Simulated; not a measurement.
# Na2S with Cu replacing Na: Gradients around a point defect

Defect: Cu replacing Na, neutral cell, 24 atoms; a supercell of Na2S (antifluorite type, Fm-3m) built from a Materials Project structure (computed, not necessarily an observed phase), with the ions relaxed around the defect (PBE).

Space group F-43m (No. 216); a = 12.9966 Å.

```csv
site,Wyckoff,site symmetry,x,y,z
Cu,4a,-43m,0.5000,0.0000,0.5000
Na2,24g,2.mm,0.7500,0.9975,0.7500
Na8,4b,-43m,0.0000,0.5000,0.0000
Na9,4d,-43m,0.7500,0.7500,0.7500
Na10,24f,2.mm,0.0000,0.7532,0.0000
Na16,4c,-43m,0.2500,0.2500,0.2500
S17,16e,.3m,0.3814,0.1186,0.3814
S20,16e,.3m,0.8752,0.8752,0.6248
```

One atom of each set is listed; the run and its k-mesh use a cell of 24 atoms with edges of 9.19, 9.19, 9.19 Å.

Method: Kohn–Sham DFT, PBE, plane waves and PAW, scalar-relativistic, 420 eV cutoff, Γ-centred 3×3×3 k-points, Fermi–Dirac smearing 0.01 eV.

Conventions: |V_zz| ≥ |V_yy| ≥ |V_xx|, η = (V_xx − V_yy)/V_zz, C_Q = eQV_zz/h.

Moments used: Q(63Cu) = -220.0 mb; Q(33S) = -69.40 mb; Q(23Na) = 104.0 mb.

Problem. What gradients do the nuclei at and around the defect feel?

Solution. The run is not spin-polarised.

| site | atoms alike | distance (Å) | to the next image (Å) | V_zz (10²¹ V/m²) | η | C_Q (MHz) |
| --- | --- | --- | --- | --- | --- | --- |
| Cu | 1 | 0.00 | 9.19 | 0.00 | – | 0 |
| S17 | 4 | 2.67 | 7.18 | 5.63 | 0.00 | -9.44 |
| Na10 | 6 | 3.21 | 7.28 | -0.29 | 0.85 | -0.726 |
| Na2 | 6 | 4.60 | 4.60 | -0.26 | 0.35 | -0.642 |
| S20 | 4 | 5.39 | 5.39 | -0.096 | 0.00 | 0.160 |
| Na9 | 1 | 5.63 | 5.63 | 0.00 | – | 0 |
| Na8 | 1 | 6.50 | 6.50 | 0.00 | – | 0 |

The nearest sites are listed, then the nearest (where missing) and the farthest of each element: 7 of 8 sites.

In the pure host every site is cubic and has no gradient, so all of these come from the defect and its images.

The impurity has 4 S at 2.67 Å.

The defect repeats with the cell of 24 atoms, so it feels its images. Na2, S20, Na9 and Na8 lie about as near to a second image as to the first, so V_zz and η there (zeros too) aren't those beside a lone defect. The relaxation keeps the site symmetry -43m of the start, so the impurity can't leave its site; a start off the site could end lower.

The run behind this (24 atoms in its input) took 90 s of wall time on one thread of Arm Neoverse V1. The command was `dft run input.yaml --threads 1 --pin off --max-ram 3072MiB --backend cpu --events-out ev --progress --plain --runs-dir out`. The machine was shared with other jobs. The program was a development build.
